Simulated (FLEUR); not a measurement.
# InRh (Pm-3m) in FLEUR: notebook, part 2 of 2

FLEUR MaX-R8.1 (later development tree). Earlier steps stand in the parts before.

**4. Band structure, TPSS**

Changes to inp.xml since step 3:

```diff
@@ -10,3 +10,3 @@
       <xcFunctional name="LibXC" relativisticCorrections="F">
-         <LibXCName exchange="mgga_x_scan" correlation="mgga_c_scan"/>
+         <LibXCName exchange="mgga_x_tpss" correlation="mgga_c_tpss"/>
          <AuxGGA exchange="117" correlation="130"/>
```

The input, crystal.txt:

```
InRh
&input cartesian=F /
3.1960000000  0.0000000000  0.0000000000
0.0000000000  3.1960000000  0.0000000000
0.0000000000  0.0000000000  3.1960000000
1.8897261246
1.0 1.0 1.0

2
49 0.5000000000  0.5000000000  0.5000000000
45 0.0000000000  0.0000000000  0.0000000000

&kpt div1=8 div2=8 div3=8 gamma=T /
```

Changes to inp.xml (bands) since step 3:

```diff
@@ -10,3 +10,3 @@
       <xcFunctional name="LibXC" relativisticCorrections="F">
-         <LibXCName exchange="mgga_x_scan" correlation="mgga_c_scan"/>
+         <LibXCName exchange="mgga_x_tpss" correlation="mgga_c_tpss"/>
          <AuxGGA exchange="117" correlation="130"/>
```

Started as:

```
> inpgen -f crystal.txt -profile fastHighL
> # inp.xml edited to the form shown
> fleur_MPI
> fleur_MPI   # second run, on inp.xml (bands)
```

Run time: 42 s. Hardware: 1 thread of Arm Neoverse V2, shared host; peak memory 0.09 GiB.

Results (log left out):

```yaml
Free_energy: -290303.8822 eV
Band_gap_along_the_path: none (metal or under the smearing width)
Valence_electrons_inside_the_program's_atomic_spheres: In 18.64; Rh 15.94 (radii In 2.27, Rh 2.52 bohr)
```

Levels at the corners of the path, in eV from the Fermi level:
| point | band 17 | band 18 | band 19 | band 20 | band 21 | band 22 |
| --- | --- | --- | --- | --- | --- | --- |
| Γ | -1.29 | -1.29 | -1.29 | 4.61 | 4.61 | 4.61 |
| X | -2.69 | -2.69 | -1.41 | 0.03 | 9.95 | 10.84 |
| M | -2.39 | -1.86 | -1.86 | -0.55 | 2.95 | 3.68 |
| Γ | -1.29 | -1.29 | -1.29 | 4.61 | 4.61 | 4.61 |
| R | -0.49 | -0.49 | 0.40 | 4.24 | 4.24 | 4.24 |
| X | -2.69 | -2.69 | -1.41 | 0.03 | 9.95 | 10.84 |
| M | -2.39 | -1.86 | -1.86 | -0.55 | 2.95 | 3.68 |
| R | -0.49 | -0.49 | 0.40 | 4.24 | 4.24 | 4.24 |

Core levels (eV from the Fermi level):
| atom | levels |
| --- | --- |
| 1 In | 1s1/2 -27734.9, 2s1/2 -4148.3, 2p1/2 -3867.7, 2p3/2 -3656.8, 3s1/2 -784.1, 3p1/2 -671.0, 3p3/2 -632.9, 3d3/2 -433.0, 3d5/2 -425.2 |
| 2 Rh | 1s1/2 -23024.0, 2s1/2 -3333.8, 2p1/2 -3085.9, 2p3/2 -2941.3, 3s1/2 -592.6, 3p1/2 -495.6, 3p3/2 -470.7, 3d3/2 -299.3, 3d5/2 -294.4 |

Caveat: the meta-GGA is that of a development version, with a GGA for the radial functions and cores and without core tails; spin-orbit coupling is left out, which moves the levels of the heavy elements.
